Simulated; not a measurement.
# Cu2O (Cuprite) (Pn-3m): further runs

One crystal, Cu2O (Cuprite), is run at these levels: PBE; tasks: band structure.

All numbers are computed with an electronic-structure code; they aren't measurements. Logs are shortened: lines on timing, memory, paths and dates and some standing lists are left out, and cuts for length are marked.

**The experiment to reproduce.**

From “Importance of surface oxygen vacancies for ultrafast hot carrier relaxation and transport in Cu2O”, 2021, arxiv:2103.03167, for a bulk crystal of Cu2O: band gap 2.17 eV (direct).

The results are compared with them further down.

### 1 The structure

The structure is cubic, space group Pn-3m (No. 224). The conventional cell has a = 4.260 Å, b = 4.260 Å, c = 4.260 Å, α = 90.00°, β = 90.00°, γ = 90.00°. Cu (site symmetry -3m) has 2 O at 1.84 Å as nearest neighbours. Around O (site symmetry -43m) lie 4 Cu at 1.84 Å.

### 2 Band structure, PBE

Contents of input.yaml:

```yaml
crystal:
  lattice:
    - [4.26, 0.0, 0.0]
    - [0.0, 4.26, 0.0]
    - [0.0, 0.0, 4.26]
  atoms:
    - { symbol: Cu, position: [0.75, 0.25, 0.75] }
    - { symbol: Cu, position: [0.75, 0.75, 0.25] }
    - { symbol: Cu, position: [0.25, 0.75, 0.75] }
    - { symbol: Cu, position: [0.25, 0.25, 0.25] }
    - { symbol: O, position: [0.5, 0.5, 0.5] }
    - { symbol: O, position: [0.0, 0.0, 0.0] }
hamiltonian:
  xc: pbe
  pseudopotentials: { kind: nc, source: spms }
kpoints:
  mp_grid: { grid: [6, 6, 6] }
  band_path:
    path:
      - [[0.0, 0.0, 0.0], [0.0, 0.5, 0.0], [0.5, 0.5, 0.0], [0.0, 0.0, 0.0], [0.5, 0.5, 0.5], [0.0, 0.5, 0.0]]
      - [[0.5, 0.5, 0.0], [0.5, 0.5, 0.5]]
    npoints: 14
scf:
  occupations: { method: fermi_dirac, width: 0.05 }
  n_extra_bands: 15
output:
  forces: true
  stress: true
  eigenvalues: true
  fatbands: true
  write_density: true
  write_potential: true
  elf: true
  volumetric_format: npy
```

Potentials or basis: SPMS NC.

Started as:

```
$ dft run input.yaml --threads 2 --pin off --max-ram 5632MiB --backend cpu --events-out ev --progress --plain --runs-dir out
```

What it wrote:

```text
Warning: RAYON_NUM_THREADS=2 ignored (pool sized by the plan → 2); use --threads N
scf.n_extra_bands = 15 over 44 filled bands (N_el = 88.0): the run solves 59 bands
Engine: dft, x86_64-unknown-linux-gnu
Pseudopotentials: kind: nc
Pseudopotential: Cu, nc, valence charge 19, recommended cutoff 952.3985186095799 eV (normal), Cu.nc.paw
Pseudopotential: O, nc, valence charge 6, recommended cutoff 1034.032677347544 eV (normal), O.nc.paw
Functional definition: PBE
  parameter kappa = 0.804
  parameter beta = 0.06672455060314922
  exchange = pbe_x(kappa = kappa, mu = beta*pi^2/3)
  correlation = pbe_c(beta = beta)
Crystal: 6 atoms, lattice volume = 77.309 Å³
Basis set: ecut = 1034.032677347544 eV, 5743 PW (Γ), exchange–correlation on 90×90×90 points (8 copies of the dense FFT grid, shifted against one another)
Bands: 59, of which v1, the nominal top of the filled ones, is band 44 counted from 1 (43 counted from 0)
Symmetry: 48 space group operations
Space group: Pn-3m (ITA 224), of the structure as read, at distance tolerance 4.3e-5 Å
k-points: 20 of 216
Non-local potential: Cu, projectors of the file, l = 0: 2, l = 1: 2, l = 2: 2
Non-local potential: O, projectors of the file, l = 0: 2, l = 1: 2, l = 2: 1
Initial density: superposition of atomic densities (chi_scale 0.1, normalization cell, long waves kept (reshape's long-wave potential 0.00 eV rms))
Initial wavefunctions: pseudopotential atomic-orbital guess
Functional: x = pbe(κ = 0.804, μ = 0.2195149727645171), c = pbe(β = 0.06672455060314922)
SCF iter   1: F=—  HF=-20771.054711 eV  |F-HF|=—  |Δ(HF+E_count)|=         —  Δρ=9.13e-2  dr2=2.10e0  ethr=3.10e-3  ⟨swp⟩=6.0  Hψ=4498  notcnv=0  defer=20
preconditioner: auto → Resta (q_TF=auto, 2.788 Å⁻¹)  ε∞=7.1  [insulator: Δε(μ)=0.606 eV  Ē_g=12.752 eV  σ=0.050 eV  W_gap=0.99  n_scr=26 (ndim 8)  ℏωp=31.6 eV  f_vac=0.003  D(μ)=0.00/eV (n_scr^D=0)  ε∞_Penn≈7.1]
SCF iter   2: F=—  HF=-20770.547613 eV  |F-HF|=—  |Δ(HF+E_count)|=   5.07e-1  Δρ=3.85e-2  dr2=2.31e-1  ethr=2.38e-3  ⟨swp⟩=2.0  Hψ=1558  notcnv=0  defer=152
SCF iter   3: F=—  HF=-20770.495882 eV  |F-HF|=—  |Δ(HF+E_count)|=   5.17e-2  Δρ=1.08e-2  dr2=2.83e-2  ethr=2.63e-4  ⟨swp⟩=2.0  Hψ=1715  notcnv=0  defer=158
SCF iter   4: F=—  HF=-20770.493267 eV  |F-HF|=—  |Δ(HF+E_count)|=   2.61e-3  Δρ=2.68e-3  dr2=4.28e-3  ethr=3.22e-5  ⟨swp⟩=2.4  Hψ=1639  notcnv=0  defer=158
SCF iter   5: F=—  HF=-20770.493151 eV  |F-HF|=—  |Δ(HF+E_count)|=   1.16e-4  Δρ=1.47e-3  dr2=9.78e-4  ethr=4.87e-6  ⟨swp⟩=2.1  Hψ=1580  notcnv=0  defer=158
SCF iter   6: F=—  HF=-20770.493214 eV  |F-HF|=—  |Δ(HF+E_count)|=   6.34e-5  Δρ=3.60e-4  dr2=6.93e-5  ethr=1.11e-6  ⟨swp⟩=2.4  Hψ=1730  notcnv=0  defer=158
SCF iter   7: F=—  HF=-20770.493067 eV  |F-HF|=—  |Δ(HF+E_count)|=   1.48e-4  Δρ=5.14e-5  dr2=1.86e-6  ethr=7.88e-8  ⟨swp⟩=2.0  Hψ=1287  notcnv=0  defer=158
SCF iter   8: F=-20770.493068 eV  HF=-20770.493068 eV  |F-HF|=4.62e-8  |Δ(HF+E_count)|=   1.35e-6  Δρ=1.07e-5  dr2=6.70e-8  ethr=1.14e-10  ⟨swp⟩=12.9  Hψ=9139  notcnv=0
SCF 1 converged in 8 iterations: F = -20770.493068 eV  dr2 = 6.70e-8
NSCF: frozen V_eff on 86 k-points
SCF converged after 8 iterations
Free energy (F): -20770.493068 eV
Harris-Foulkes:  -20770.493068 eV  (|F-HF|=4.62e-8)
Internal energy: -20770.492926 eV  (E = F + TS)
E sigma→0 (E₀):  -20770.492997 eV
Entropy (-TS):   -0.000142 eV (-0.024 meV/atom)
Fermi energy:    12.134086 eV
--- Per-component energies (eV) ---
  E_band       = -1753.416092
  E_kinetic    = 9157.881943
  E_local      = -15906.275323  (includes V_loc(G=0)·N_el)
  E_nonlocal   = -6135.809297
  E_hartree    = 6948.714195
  E_xc         = -2584.745294
  E_vxc        = -2766.633276  (∫ρ·V_xc dr)
  E_ewald      = -12250.259150
  E_smearing   = -0.000142  (= −TS)
  E_closure    = -0.000000  (closes the sum)
  Σ components = -20770.493068   (vs F -20770.493068, Δ=0.00e0)
--- Forces (eV/Å), atoms counted from 1 ---
  atom   1  Cu     0.00000000    -0.00000000    -0.00000000
  atom   2  Cu     0.00000000    -0.00000000     0.00000000
  atom   3  Cu     0.00000000    -0.00000000    -0.00000000
  atom   4  Cu     0.00000000    -0.00000000    -0.00000000
  atom   5  O      0.00000000     0.00000000    -0.00000000
  atom   6  O      0.00000000     0.00000000     0.00000000
  max |Σ_I F_I| component: 4.63e-18 eV/Å
--- Stress (GPa, compression-positive) ---
        3.592688       0.000000       0.000000
        0.000000       3.592688       0.000000
        0.000000       0.000000       3.592688
  P = ⅓ Tr σ = 3.5927 GPa (35.927 kbar)
--- Band table (eV; the first three rows and the last of 20) ---
  k-point 0: bands = ["-100.1755", "-100.1740", "-100.1740", "-100.1740", "-57.8437", "-57.8297", "-57.8297", "-57.8297", "-57.4799", "-57.4799", "-57.4723", "-57.4723", "-57.4723", "-57.4689", "-57.4689", "-57.4689", "-8.3901", "-7.6338", "4.4867", "4.4867", "4.4867", "6.9213", "6.9213", "6.9213", "6.9318", "8.8992", "8.8992", "8.9915", "8.9915", "8.9915", "9.9253", "9.9253", "10.0347", "10.0347", "10.0347", "10.1423", "10.1423", "10.1423", "10.4370", "10.4370", "10.4370", "11.8517", "11.8517", "11.8517", "12.3219", "13.0345", "13.0345", "19.7118", "19.7118", "19.7118", "21.1126", "21.1126", "21.1126", "22.3387", "24.4992", "24.4992", "24.4992", "24.5611", "24.5611"]
  k-point 1: bands = ["-100.1754", "-100.1741", "-100.1740", "-100.1740", "-57.8428", "-57.8306", "-57.8297", "-57.8297", "-57.4794", "-57.4792", "-57.4728", "-57.4721", "-57.4721", "-57.4696", "-57.4691", "-57.4691", "-8.3390", "-7.6836", "4.5568", "4.5882", "4.5882", "6.3444", "6.6677", "6.6677", "7.3771", "8.9481", "8.9886", "9.0590", "9.1943", "9.1943", "9.9070", "9.9453", "9.9742", "10.0476", "10.0611", "10.0611", "10.2032", "10.2032", "10.2925", "10.4051", "10.4051", "10.9921", "11.7803", "11.7803", "12.5611", "13.4821", "13.9445", "19.2572", "19.5813", "19.5813", "19.8008", "20.5368", "20.5368", "23.3401", "24.3552", "24.6718", "25.2469", "25.2469", "26.2250"]
  k-point 2: bands = ["-100.1751", "-100.1744", "-100.1740", "-100.1740", "-57.8402", "-57.8332", "-57.8297", "-57.8297", "-57.4780", "-57.4772", "-57.4742", "-57.4717", "-57.4717", "-57.4717", "-57.4695", "-57.4695", "-8.1994", "-7.8205", "4.7767", "4.8601", "4.8601", "5.7074", "6.1646", "6.1646", "7.8418", "8.8680", "9.0980", "9.3453", "9.5466", "9.5466", "9.7080", "9.8007", "9.8606", "10.0008", "10.0102", "10.0102", "10.1374", "10.1669", "10.3256", "10.3256", "10.4741", "10.4741", "11.5896", "11.5896", "13.2129", "14.5313", "14.5733", "17.8387", "19.3203", "19.3203", "19.4715", "19.7830", "19.7830", "23.1355", "24.6476", "25.6253", "26.2501", "26.2501", "26.3451"]
  k-point 19: bands = ["-100.1745", "-100.1743", "-100.1743", "-100.1743", "-57.8442", "-57.8296", "-57.8296", "-57.8296", "-57.4792", "-57.4792", "-57.4792", "-57.4693", "-57.4693", "-57.4691", "-57.4691", "-57.4691", "-8.2116", "-7.7115", "4.5817", "4.5817", "4.5817", "6.0496", "6.0496", "6.0496", "8.6402", "8.6402", "8.6402", "9.3623", "9.3623", "9.6805", "9.6805", "9.6805", "9.9663", "9.9663", "9.9663", "10.1641", "10.1641", "10.1641", "10.3852", "10.3852", "10.8235", "11.3242", "11.3242", "11.3242", "14.2311", "14.2311", "14.2311", "16.6710", "16.6710", "16.6710", "18.8885", "19.4786", "25.7112", "25.7112", "26.8052", "26.8052", "26.8052", "28.0820", "28.0820"]
```

It took 47 s on 2 threads of Intel Xeon Platinum 8488C (Sapphire Rapids), shared host; peak memory 1.1 GiB.

What came out:

```
Free energy             : -20770.4931 eV
Pressure                : 3.6 GPa
Band gap on the k mesh  : 0.47 eV, direct
Band gap along the path : 0.47 eV, direct
```

Levels at the corners of the path, in eV from the valence-band top:
```
point  band 42  band 43  band 44  band 45  band 46  band 47
    Γ     0.00     0.00     0.00     0.47     1.18     1.18
    X    -1.18    -0.41    -0.41     2.19     2.19     4.21
    M    -1.19    -0.66    -0.66     1.88     1.88     3.77
    Γ     0.00     0.00     0.00     0.47     1.18     1.18
    R    -0.53    -0.53    -0.53     2.38     2.38     2.38
    X    -1.18    -0.41    -0.41     2.19     2.19     4.21
    M    -1.19    -0.66    -0.66     1.88     1.88     3.77
    R    -0.53    -0.53    -0.53     2.38     2.38     2.38
```

### 3 Band structure, PBE

Edit input.yaml of step 2 so:

```diff
@@ -14,3 +14,3 @@
   xc: pbe
-  pseudopotentials: { kind: nc, source: spms }
+  pseudopotentials: { kind: nc, accuracy: standard }
 kpoints:
@@ -29,3 +29,3 @@
   eigenvalues: true
-  fatbands: true
+  fatbands: false
   write_density: true
```

Potentials or basis: PseudoDojo standard (PBE files).

Started as:

```
$ dft run input.yaml --threads 2 --pin off --max-ram 5632MiB --backend cpu --events-out ev --progress --plain --runs-dir out
```

Run time: 51 s. Hardware: 2 threads of Intel Xeon Platinum 8488C (Sapphire Rapids), shared host; peak memory 1.3 GiB.

It converged, with:

* Free energy: -21536.2722 eV
* Pressure: 3.2 GPa
* Band gap on the k mesh: 0.50 eV, direct
* Band gap along the path: 0.50 eV, direct

Levels at the corners of the path, in eV from the valence-band top:
| point | band 41 | band 42 | band 43 | band 44 | band 45 | band 46 | band 47 | band 48 |
| --- | --- | --- | --- | --- | --- | --- | --- | --- |
| Γ | -1.46 | 0.00 | 0.00 | 0.00 | 0.50 | 1.20 | 1.20 | 7.88 |
| X | -1.18 | -1.18 | -0.41 | -0.41 | 2.21 | 2.21 | 4.21 | 4.21 |
| M | -1.19 | -1.19 | -0.66 | -0.66 | 1.90 | 1.90 | 3.79 | 3.79 |
| Γ | -1.46 | 0.00 | 0.00 | 0.00 | 0.50 | 1.20 | 1.20 | 7.88 |
| R | -1.02 | -0.54 | -0.54 | -0.54 | 2.40 | 2.40 | 2.40 | 4.84 |
| X | -1.18 | -1.18 | -0.41 | -0.41 | 2.21 | 2.21 | 4.21 | 4.21 |
| M | -1.19 | -1.19 | -0.66 | -0.66 | 1.90 | 1.90 | 3.79 | 3.79 |
| R | -1.02 | -0.54 | -0.54 | -0.54 | 2.40 | 2.40 | 2.40 | 4.84 |

### 4 Band structure, PBE

Edit input.yaml of step 3 so:

```diff
@@ -14,3 +14,3 @@
   xc: pbe
-  pseudopotentials: { kind: nc, accuracy: standard }
+  pseudopotentials: { kind: nc, accuracy: stringent }
 kpoints:
@@ -30,5 +30 @@
   fatbands: false
-  write_density: true
-  write_potential: true
-  elf: true
-  volumetric_format: npy
```

Potentials or basis: PseudoDojo stringent (PBE files).

Started as:

```
$ dft run input.yaml --threads 2 --pin off --max-ram 5632MiB --backend cpu --events-out ev --progress --plain --runs-dir out
```

Run time: 52 s. Hardware: 2 threads of Intel Xeon Platinum 8488C (Sapphire Rapids), shared host; peak memory 1.3 GiB.

The run converged. Its results:

| Item | Value |
| --- | --- |
| Free energy | -21939.8338 eV |
| Pressure | 3.2 GPa |
| Band gap on the k mesh | 0.51 eV, direct |
| Band gap along the path | 0.51 eV, direct |

Levels at the corners of the path, in eV from the valence-band top:
| point | band 42 | band 43 | band 44 | band 45 | band 46 | band 47 |
| --- | --- | --- | --- | --- | --- | --- |
| Γ | 0.00 | 0.00 | 0.00 | 0.51 | 1.21 | 1.21 |
| X | -1.18 | -0.41 | -0.41 | 2.22 | 2.22 | 4.22 |
| M | -1.19 | -0.66 | -0.66 | 1.90 | 1.90 | 3.81 |
| Γ | 0.00 | 0.00 | 0.00 | 0.51 | 1.21 | 1.21 |
| R | -0.55 | -0.55 | -0.55 | 2.41 | 2.41 | 2.41 |
| X | -1.18 | -0.41 | -0.41 | 2.22 | 2.22 | 4.22 |
| M | -1.19 | -0.66 | -0.66 | 1.90 | 1.90 | 3.81 |
| R | -0.55 | -0.55 | -0.55 | 2.41 | 2.41 | 2.41 |

### 5 The runs side by side

| potentials or basis | cutoff (eV) | gap on the mesh (eV) | pressure (GPa) |
| --- | --- | --- | --- |
| SPMS NC | 1034 | 0.47 | 3.6 |
| PseudoDojo standard (PBE files) | 1252 | 0.50 | 3.2 |
| PseudoDojo stringent (PBE files) | 1415 | 0.51 | 3.2 |

Alike in all rows: task band structure; level PBE; no spin polarisation; cell as given; k mesh 6 × 6 × 6; smearing fermi-dirac 0.05 eV.

Absolute energies hang on the potentials; compare differences alone.

### 6 Comparison with measurements

Step 2. A measured gap of Cu2O is 2.17 eV (direct; quoted in “Importance of surface oxygen vacancies for ultrafast hot carrier relaxation and transport in Cu2O”, 2021, arxiv:2103.03167); the calculated 0.47 eV misses it by -1.70 eV. So large a miss can be the level of theory's own, or it may mean another phase, state or a wrong row. The value is that of PBE, without temperature or zero-point motion. Semilocal functionals fall short of measured gaps as a rule.

Step 3. Against the measured gap of Cu2O, 2.17 eV (direct; quoted in “Importance of surface oxygen vacancies for ultrafast hot carrier relaxation and transport in Cu2O”, 2021, arxiv:2103.03167), the calculated 0.50 eV is off by -1.67 eV. So large a miss can be the level of theory's own, or it may mean another phase, state or a wrong row. The value is that of PBE, without temperature or zero-point motion. Semilocal functionals fall short of measured gaps as a rule.

Step 4. Measured gap of Cu2O: 2.17 eV (direct; quoted in “Importance of surface oxygen vacancies for ultrafast hot carrier relaxation and transport in Cu2O”, 2021, arxiv:2103.03167). This calculation gives 0.51 eV (-1.66 eV). So large a miss can be the level of theory's own, or it may mean another phase, state or a wrong row. The value is that of PBE, without temperature or zero-point motion. Semilocal functionals fall short of measured gaps as a rule.
